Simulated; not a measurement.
## Ideal shear of a crystal plane in BaTiO3

Level of theory: DFT PBE, scalar-relativistic, plane waves, PAW. Settings: plane waves to 420 eV, k-mesh 7×7×3 (Γ-centred), Gaussian smearing 0.05 eV. No spin polarisation. Energies are free energies at this smearing, counted from the undisturbed cell; pressure is positive in compression.

Zero of the scan (relaxed at this level; it needn't be the usual structure):

```
Ba Ti O
1.0
     0.00000    2.89056   -2.91590
    -3.97239    0.00000    0.00000
     0.00000    8.67167    8.74770
Ba Ti O
3 3 9
Direct
  0.98840 0.00000 0.92072
  0.98840 0.00000 0.25405
  0.98840 0.00000 0.58738
  0.47219 0.50000 0.09279
  0.47219 0.50000 0.42612
  0.47219 0.50000 0.75945
  0.51271 0.00000 0.07928
  0.51271 0.00000 0.41261
  0.51271 0.00000 0.74595
  0.02363 0.50000 0.08124
  0.02363 0.50000 0.41457
  0.02363 0.50000 0.74790
  0.50684 0.50000 0.24231
  0.50684 0.50000 0.57564
  0.50684 0.50000 0.90897
```

The cut lies on the cell's a–b face, a (0 1 1) plane (indices in the standard cell, whose axes needn't be the Cartesian ones shown) of area 16.31 Å², between layers 1.95 Å apart. Vector c is tilted by f times 0·a + 1·b (length 3.972 Å) with the atoms' Cartesian places fixed: one unrelaxed fault a cell. The traction is dγ/du, the slope of γ against the slip u in Å. Some rows repeat others by symmetry and weren't run.

```
     f  γ (mJ/m²) traction (GPa)
0.0000          0             0.0
0.1000        349            17.6
0.2000       1387            34.2
0.3000       2969            43.2
0.4000       4563            32.9
0.5000       5269             0.0
0.6000       4563           -32.9
0.8000       1387           -34.2
```

Problem. Read off the first barrier and the stress needed to climb it, and compare with Frenkel's sinusoid.

Solution. The first sampled maximum lies at f = 0.500, a slip of 1.99 Å, with γ ≈ 5269 mJ/m², which stands in for the unstable fault energy γ_us, and the steepest sampled slope before it is 43.2 GPa. A sinusoid γ = γ_us sin²(πu/λ) with its maximum there has λ = 3.97 Å and a largest slope πγ_us/λ = 41.7 GPa (1 mJ/m² per Å = 0.01 GPa). The stand-in is too high: the stress and forces give a traction of 9.8 GPa across the line at this point, so it is no saddle, and slip that bends off the line crosses lower.

Problem. Is there a metastable fault on this line?

Solution. Apart from points where γ returns to about zero, no local minimum shows among the samples, so at this sampling the line offers no fault for a dislocation to split on; a fault can still lie off the line.

The cut is rigid; relaxing the faces lowers these energies and usually the stresses.

Cost: 6 runs of about 18 core-minutes in all, on Intel Xeon Processor @ 2.50GHz (Skylake/Cascade Lake) (shared hosts).